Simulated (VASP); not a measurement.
# AlAs (F-43m) in VASP: a series of runs, part 2 of 3

VASP 6.6.1. The steps go on from the part before.

## 3. G0W0 quasiparticle levels, PBE

POSCAR reads:

```
AlAs
1.0
    0.0000000000      2.8304000000      2.8304000000
    2.8304000000      0.0000000000      2.8304000000
    2.8304000000      2.8304000000      0.0000000000
As Al
1 1
Direct
    0.7500000000      0.7500000000      0.7500000000
    0.0000000000      0.0000000000      0.0000000000
```

INCAR.step1 reads:

```
  ALGO = Fast
  EDIFF = 1E-8
  ENCUT = 450
  GGA = PE
  ISMEAR = 0
  LASPH = True
  LCHARG = False
  LREAL = False
  LWAVE = True
  NELM = 80
  PREC = Accurate
  SIGMA = 0.01
```

INCAR.step2 reads:

```
  ALGO = Exact
  EDIFF = 1E-8
  ENCUT = 450
  GGA = PE
  ISMEAR = 0
  ISTART = 1
  LASPH = True
  LCHARG = False
  LOPTICS = True
  LREAL = False
  LWAVE = True
  NBANDS = 112
  NELM = 1
  PREC = Accurate
  SIGMA = 0.01
```

INCAR.step3 reads:

```
  ALGO = EVGW0
  EDIFF = 1E-8
  ENCUT = 450
  ENCUTGW = 100
  GGA = PE
  ISMEAR = 0
  ISTART = 1
  LASPH = True
  LCHARG = False
  LREAL = False
  LWAVE = False
  NBANDS = 112
  NBANDSGW = 12
  NELMGW = 1
  NOMEGA = 48
  PREC = Accurate
  PRECFOCK = Fast
  SIGMA = 0.01
```

KPOINTS reads:

```
k-points
0
Gamma
  3 3 3
```

Potentials or basis: VASP PAW PBE potentials, release 64 (As_GW, Al_GW).

Started as:

```
cat potpaw_PBE.64/As_GW/POTCAR potpaw_PBE.64/Al_GW/POTCAR > POTCAR
cp INCAR.step1 INCAR
mpirun -np 1 vasp_std > vasp.out
cp INCAR.step2 INCAR
mpirun -np 1 vasp_std > vasp.out
cp INCAR.step3 INCAR
mpirun -np 1 vasp_std > vasp.out
```

OUTCAR:

```text
EDIFF = 1E-8
   ENCUT = 450
   ENCUTGW = 100
   GGA = PE
   ISMEAR = 0
   ISTART = 1
   LASPH = True
   LREAL = False
   NELMGW = 1
   PREC = Accurate
   PRECFOCK = Fast

 Found      4 irreducible k-points:

 Following reciprocal coordinates:
            Coordinates               Weight
  0.000000  0.000000  0.000000      1.000000
  0.333333  0.000000  0.000000      8.000000
  0.333333  0.333333  0.000000      6.000000
 -0.333333  0.333333  0.000000     12.000000
   k-points           NKPTS =      4   k-points in BZ     NKDIM =     27   number of bands    NBANDS=    112
   number of dos      NEDOS =    301   number of ions     NIONS =      2
   total plane-waves  NPLWV =  21952
   dimension x,y,z NGX =    28 NGY =   28 NGZ =   28
   dimension x,y,z NGXF=    56 NGYF=   56 NGZF=   56
   ions per type =               1   1
   NGX,Y,Z   is equivalent  to a cutoff of  11.63, 11.63, 11.63 a.u.
   NGXF,Y,Z  is equivalent  to a cutoff of  23.26, 23.26, 23.26 a.u.
 SYSTEM =  unknown system
   PREC   = accura    normal or accurate (medium, high low for compatibility)
   ISTART =      1    job   : 0-new  1-cont  2-samecut
   ICHARG =      0    charge: 1-file 2-atom 10-const
   ISPIN  =      1    spin polarized calculation?
   LNONCOLLINEAR =      F non collinear calculations
   LSORBIT =      F    spin-orbit coupling
   LASPH  =      T    aspherical Exc in radial PAW
   ENCUT  =  450.0 eV  33.07 Ry    5.75 a.u.   6.92  6.92  6.92*2*pi/ulx,y,z
   NELM   =     60;   NELMIN=  2; NELMDL=  0     # of ELM steps
   EDIFF  = 0.1E-07   stopping-criterion for ELM
   LREAL  =      F    real-space projection
   EDIFFG = 0.1E-06   stopping-criterion for IOM
   NSW    =      0    number of steps for IOM
   IBRION =     -1    ionic relax: 0-MD 1-quasi-New 2-CG
   NFREE  =      0    steps in history (QN), initial steepest desc. (CG)
   ISIF   =      0    stress and relaxation
   ISYM   =      3    0-nonsym 1-usesym 2-fastsym
   POTIM  = 0.5000    time-step for ionic-motion
   TEBEG  =    0.0;   TEEND  =   0.0 temperature during run
   PSTRESS=    0.0 pullay stress
   NELECT =       8.0000    total number of electrons
   NUPDOWN=      -1.0000    fix difference up-down
   EMIN   =  10.00;   EMAX   =-10.00  energy-range for DOS
   EFERMI =   0.00;   METHOD = LEGACY
   ISMEAR =     0;   SIGMA  =   0.01  broadening in eV -4-tet -1-fermi 0-gaus
   EFERMI_NEDOS =   21; number of points for ismear=-14 and -15
   IALGO  =     38    algorithm
   IMIX   =      4    mixing-type and parameters
     AMIX     =   0.40;   BMIX     =  1.00
     AMIX_MAG =   1.60;   BMIX_MAG =  1.00
  volume/ion in A,a.u.               =      22.67       153.02
  Fermi-wavevector in a.u.,A,eV,Ry     =   0.918150  1.735052 11.469706  0.843000
  Thomas-Fermi vector in A             =   2.043199
   LORBIT       =      0    0 simple, 1 ext, 2 COOP (PROOUT), +10 PAW based schemes
   GGA     = PE    functional components
   LHFCALC =     T    Hartree Fock is set to
   PRECFOCK=fast      Normal, Fast or Accurate (Low or Medium for compatibility)
   ENCUT4O =  -1.0   cutoff for four orbital integrals eV
   NKREDX  =     1    reduce k-point grid by
   NKREDY  =     1    reduce k-point grid by
   NKREDZ  =     1    reduce k-point grid by
   AEXX    =    1.0000 exact exchange contribution
   HFSCREEN=    0.0000 screening length (either q_TF or 0.3 A-1)
   HFSCREENC=   0.0000 screening length for correlation (either q_TF or 0.3 A-1)
   ENCUTFOCK=  -1.0 apply spherical cutoff to Coloumb kernel
   IVDW    =     0    specifies the selected vdW correction
   LEPSILON=     F    determine dielectric tensor
   LRPA    =     F    only Hartree local field effects (RPA)
   LRPAFORCE           =     F    calculate RPA forces
   ENCUTGW             = 100.0    cutoff for response function in eV
   ENCUTGWSOFT         =  80.0    soft cutoff for Coulomb kernel in GW response function in eV
   ENCUTLF             =  -1.0    cutoff for local field effects
   NELMGW              =     1    number of iterations in solving QP/BSE equation
   NELMHF              =     1    number of iterations in the inner HF iteration
   NKREDLFX            =     1    NKREDLFY  =   1   NKREDLFZ  =   1
 non-spin polarized calculation
 Gauss-broadening in eV      SIGMA  =   0.01
  energy-cutoff  :      450.00
  volume of cell :       45.35
 maximum number of plane-waves:      1002
  NGX = 16; NGY = 16; NGZ = 16
   NGX = 13   NGY = 13   NGZ = 13
 maximum number of plane-waves:       113
 NGX is ok and might be reduce to    14

 QP shifts <psi_nk| G(iteration)W_0 |psi_nk>: iteration 1
 for sc-GW calculations column KS-energies equals QP-energies in previous step
 and V_xc(KS)=  KS-energies - (<T + V_ion + V_H > + <T+V_H+V_ion>^1  + <V_x>^1)

 k-point   1 :       0.0000    0.0000    0.0000
  band No.  KS-energies  QP-energies   sigma(KS)   V_xc(KS)     V^pw_x(r,r')   Z            occupation Imag(sigma)

      1      -8.3335      -8.8994     -11.6593     -10.8836     -17.8583       0.7296       2.0000       1.2493
      2       3.5352       3.0136     -11.9721     -11.2966     -13.6193       0.7722       2.0000       0.0746
      3       3.5352       3.0136     -11.9721     -11.2966     -13.6193       0.7722       2.0000       0.0746
      4       3.5352       3.0136     -11.9721     -11.2966     -13.6193       0.7722       2.0000       0.0746
      5       5.5669       6.0250      -9.3241      -9.9194      -5.1830       0.7695       0.0000      -0.0846
      6       7.7457       7.9245      -8.8922      -9.1275      -4.4303       0.7596       0.0000      -0.1116
      7       7.7457       7.9245      -8.8922      -9.1275      -4.4303       0.7596       0.0000      -0.1116
      8       7.7457       7.9245      -8.8922      -9.1275      -4.4303       0.7596       0.0000      -0.1116
      9      12.3652      12.2571      -7.5752      -7.4384      -2.1530       0.7904       0.0000      -0.3522
     10      12.4762      12.6379      -8.8578      -9.0745      -3.6484       0.7459       0.0000      -0.2112
     11      12.4762      12.6379      -8.8578      -9.0745      -3.6484       0.7459       0.0000      -0.2112
     12      14.9039      14.7953      -7.7084      -7.5650      -1.9594       0.7572       0.0000      -0.5376

 k-point   2 :       0.3333    0.0000    0.0000
  band No.  KS-energies  QP-energies   sigma(KS)   V_xc(KS)     V^pw_x(r,r')   Z            occupation Imag(sigma)

      1      -7.3746      -7.8157     -11.8592     -11.2378     -17.7919       0.7098       2.0000       1.0405
      2      -0.9945      -1.6387     -10.8469      -9.9705     -13.6264       0.7350       2.0000       0.1943
      3       2.8607       2.2992     -11.7609     -11.0331     -13.5167       0.7714       2.0000       0.0790
      4       2.8607       2.2992     -11.7609     -11.0331     -13.5167       0.7714       2.0000       0.0790
      5       5.8524       6.1106      -8.9137      -9.2496      -4.7830       0.7684       0.0000      -0.0836
      6       8.3245       8.4749      -8.7209      -8.9184      -4.1428       0.7615       0.0000      -0.1280
      7       8.3245       8.4749      -8.7209      -8.9184      -4.1428       0.7615       0.0000      -0.1280
      8      11.0141      11.1109      -8.8163      -8.9468      -3.6931       0.7416       0.0000      -0.2398
      9      12.5134      12.6074      -8.7406      -8.8664      -3.4158       0.7470       0.0000      -0.2816
     10      12.5134      12.6074      -8.7406      -8.8664      -3.4158       0.7470       0.0000      -0.2816
     11      12.8667      12.8400      -7.9354      -7.9010      -2.5536       0.7764       0.0000      -0.3508
     12      17.4350      17.5507      -8.6272      -8.7841      -2.4028       0.7371       0.0000      -0.6720

 k-point   3 :       0.3333    0.3333    0.0000
  band No.  KS-energies  QP-energies   sigma(KS)   V_xc(KS)     V^pw_x(r,r')   Z            occupation Imag(sigma)

      1      -7.0304      -7.4503     -11.9651     -11.3657     -17.7612       0.7006       2.0000       0.9524
      2      -0.7874      -1.3854     -11.1360     -10.3265     -13.8609       0.7388       2.0000       0.1817
      3       1.7176       1.0992     -11.3461     -10.5225     -13.3551       0.7509       2.0000       0.0941
      4       1.7176       1.0992     -11.3461     -10.5225     -13.3551       0.7509       2.0000       0.0941
      5       5.4596       5.4749      -8.1417      -8.1614      -4.0975       0.7731       0.0000      -0.0822
      6       6.4823       6.5633      -8.4231      -8.5278      -4.2607       0.7733       0.0000      -0.0890
      7      11.6514      11.8892      -9.4666      -9.7903      -4.1102       0.7346       0.0000      -0.2621
      8      11.6514      11.8892      -9.4666      -9.7903      -4.1102       0.7346       0.0000      -0.2621
      9      12.5422      12.8889      -9.5274      -9.9870      -4.2387       0.7542       0.0000      -0.2939
     10      14.4171      14.5411      -8.9420      -9.1078      -3.2591       0.7485       0.0000      -0.3996
     11      17.1580      17.2261      -8.4217      -8.5136      -2.2750       0.7416       0.0000      -0.6522
     12      17.7947      17.8446      -8.8609      -8.9272      -2.5871       0.7529       0.0000      -0.7997

 k-point   4 :      -0.3333    0.3333    0.0000
  band No.  KS-energies  QP-energies   sigma(KS)   V_xc(KS)     V^pw_x(r,r')   Z            occupation Imag(sigma)

      1      -6.4707      -6.8434     -12.2782     -11.7396     -17.8755       0.6918       2.0000       0.8454
      2      -1.5717      -2.2281     -10.8752      -9.9715     -13.9439       0.7264       2.0000       0.2234
      3      -0.0239      -0.7025     -10.5667      -9.6573     -12.8616       0.7463       2.0000       0.1356
      4       1.9771       1.3718     -11.4479     -10.6486     -13.3800       0.7573       2.0000       0.0891
      5       6.0685       6.1267      -8.2689      -8.3442      -4.1209       0.7735       0.0000      -0.0884
      6       9.8457      10.0107      -9.2239      -9.4415      -4.5482       0.7584       0.0000      -0.1666
      7      10.7797      10.9805      -9.0462      -9.3165      -3.8466       0.7426       0.0000      -0.2324
      8      11.0997      11.3483      -9.2204      -9.5561      -3.9735       0.7405       0.0000      -0.2405
      9      11.4261      11.6037      -9.0285      -9.2668      -3.8189       0.7455       0.0000      -0.2390
     10      12.3724      12.4588      -8.7495      -8.8635      -3.5306       0.7571       0.0000      -0.2650
     11      17.8105      17.7696      -8.0745      -8.0199      -2.0343       0.7507       0.0000      -0.6872
     12      18.2421      18.1916      -8.2159      -8.1484      -2.0993       0.7479       0.0000      -0.7558
```

Wall time 15 s (1 thread of Intel Xeon 6975P-C (Granite Rapids), shared host); peak memory 0.28 GiB.

These settings aren't checked as converged: the numbers below hold their error.

Results:

```yaml
Band_gap_on_the_k_mesh_mean-field_level: 1.92 eV, indirect (least direct gap 2.03 eV)
Quasiparticle_gap: 2.46 eV
Least_direct_quasiparticle_gap: 3.01 eV
```

Caveat: the k mesh is coarse (spacing up to 0.64 Å⁻¹), so the values aren't converged; bands, screening cutoff and mesh are small and nothing is extrapolated, so the quasiparticle values aren't converged; an odd mesh through Γ misses points on the zone boundary, where band edges often lie.

(Part 2 of 3 ends here.)
